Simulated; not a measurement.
# CdWO₄: reading a single point

```
Cd W O
1.0
     5.02775    0.00000    0.00000
     0.00000    5.85351    0.00000
    -0.13265    0.00000    5.06588
Cd W O
2 2 8
Direct
  0.50000 0.69790 0.25000
  0.50000 0.30210 0.75000
  0.00000 0.17840 0.25000
  0.00000 0.82160 0.75000
  0.20300 0.09600 0.95200
  0.79700 0.09600 0.54800
  0.79700 0.90400 0.04800
  0.20300 0.90400 0.45200
  0.24100 0.37100 0.38200
  0.75900 0.37100 0.11800
  0.75900 0.62900 0.61800
  0.24100 0.62900 0.88200
```

Single point with r2SCAN, no spin polarisation. Cutoff 500 eV, PAW datasets, 5×5×5 Γ-centred k mesh, methfessel-paxton filling (width 0.0237 eV).

(1) What does the stress say?

(2) Which atom feels the largest force, and which way?

(3) Metal or insulator? Give the gap.

(4) Give the Bader charges.

Origin: a database entry at a rescaled volume. Caveats: no spin-orbit coupling, which can shift this gap by tenths of an eV.

Results:

(1) The pressure is 2.4 GPa (compression positive), so with the atoms held at these fractions the cell would first expand.

(2) The largest is on O9 (and as large on other atoms): 0.47 eV/Å, components (0.31, 0.24, 0.25). It makes 168° with the line to a nearest neighbour, W3 at 1.77 Å, pointing away from it.

(3) The gap is 3.53 eV, indirect (the least direct gap found is 3.57 eV).

(4) Bader charges in e: Cd +1.44, W +3.11, O -1.20 to -1.08. In the mean W gives up most and O takes most.

Timing: the run behind this (12 atoms in its input) took 3.4 min (wall time) on one thread (processor not recorded). The program was a development build.
